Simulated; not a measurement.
A 14-atom cell of Hf3N4 (Fd-3m) from a materials database, relaxed with r2SCAN: the symmetry is Fd-3m (No. 227, cubic); conventional cell a = 9.043 Å, 13.20 Å³ an atom. Around Hf lie 6 N at 2.19 Å; around Hf lie 4 N at 2.08 Å; around N lie 4 Hf at 2.08–2.19 Å. The primitive cell holds 14 atoms in 184.86 Å³. The values are computed, spin-unpolarised, and not measurements.

Computed values: HSE06 (4×4×4) gives a least gap of 1.93 eV and a least direct gap of 2.09 eV. r2SCAN's ε∞ is 8.00.

**What is the density?** The cell holds 6 Hf, 8 N: M = 6×178.490 + 8×14.007 = 1183.00 u in V = 184.86 Å³. ρ = 1.66054 × M/V = 1.66054 × 1183.00/184.86 = 10.627 g/cm³, for the static r2SCAN lattice.

**At what wavelength does absorption set in by HSE06, excitons left aside?** λ = 1239.84 eV nm/E: 642 nm for the least gap, where it needs phonons and is weak, and 593 nm for direct transitions. The direct edge lies in the visible range.

**What refractive index and reflectivity at normal incidence follow, below the gap and above the phonons?** n = √8.00 = 2.828; R = ((n − 1)/(n + 1))² = (1.828/3.828)² = 22.8 % a face.

No spin-orbit coupling is included; it can move band edges with weight on the heavy atoms by tenths of an eV.

The meshes of the hybrids are coarse, so their gaps aren't converged to the digits shown.

For a response run the program warns that the ground state's bands aren't all converged, so ε∞ carries an extra error.

Run times: 5 timed runs behind this (inputs of 14 atoms) took 9.4 s to 2.2 min of wall time each (median 12 s), on one NVIDIA H100 GPU, with 2 threads of AMD EPYC 7R13 (Zen 3). Among them: r2SCAN relaxation, 9.4 s; HSE06 single point, 2.2 min. The times give a sense of scale, and aren't a controlled comparison. The hosts were shared, so the times are rough. The program was a development build.
